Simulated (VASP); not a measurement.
Runs of VASP 6.6.1 on SrTl. The typed cell holds 2 atoms: a = 4.032 Å, b = 4.032 Å, c = 4.032 Å, α = 90.00°, β = 90.00°, γ = 90.00°. 

```tsv
task	level	cell	cutoff (eV)	gap on the mesh (eV)	pressure (GPa)	relaxed volume (Å³/atom)	largest force (eV/Å)
relaxation of cell and atoms	r2SCAN	relaxed from: all atoms moved at random, sigma 0.15 Å a component	600	none	0.0	(a)	-
relaxation of cell and atoms	SCAN	relaxed from: all atoms moved at random, sigma 0.15 Å a component	600	none	0.0	32.57	0.02
relaxation of the atoms	r2SCAN	atoms relaxed from: all atoms moved at random, sigma 0.15 Å a component; atoms moved at random, drawn with an rms of 0.15 Å	520	none	1.2	-	0.01
relaxation of cell and atoms	r2SCAN+D3(BJ)	relaxed from: all atoms moved at random, sigma 0.15 Å a component	600	none	0.0	32.65	0.01
```

Alike in all rows: potentials or basis VASP PAW PBE potentials, release 64 (Sr_sv, Tl_d); no spin polarisation; k mesh 5 × 5 × 5; smearing methfessel-paxton 0.1 eV.

Fill in the values left out.

(a) 33.42.

Caveats: the PAW data sets were made with another functional, which shifts forces and pressure a little; pairwise dispersion overbinds metals, which lowers pressure and volume (some runs).

A k mesh can miss the band edges, and the runs leave out spin-orbit coupling on Sr, Tl.

A gap of «none» marks a metal or a gap under the smearing width.

Wall time of the runs with 2 atoms in the input: r2SCAN relaxation, 10 min; r2SCAN+D3(BJ) cell relaxation, 16 min; r2SCAN cell relaxation, 19 min; SCAN cell relaxation, 24 min. They ran on one MPI rank of Intel Xeon 6975P-C (Granite Rapids). Launch command: `mpirun -np 1 vasp_std > vasp.out`. This isn't a like-for-like benchmark. The hosts were shared with other jobs, which can slow a run.
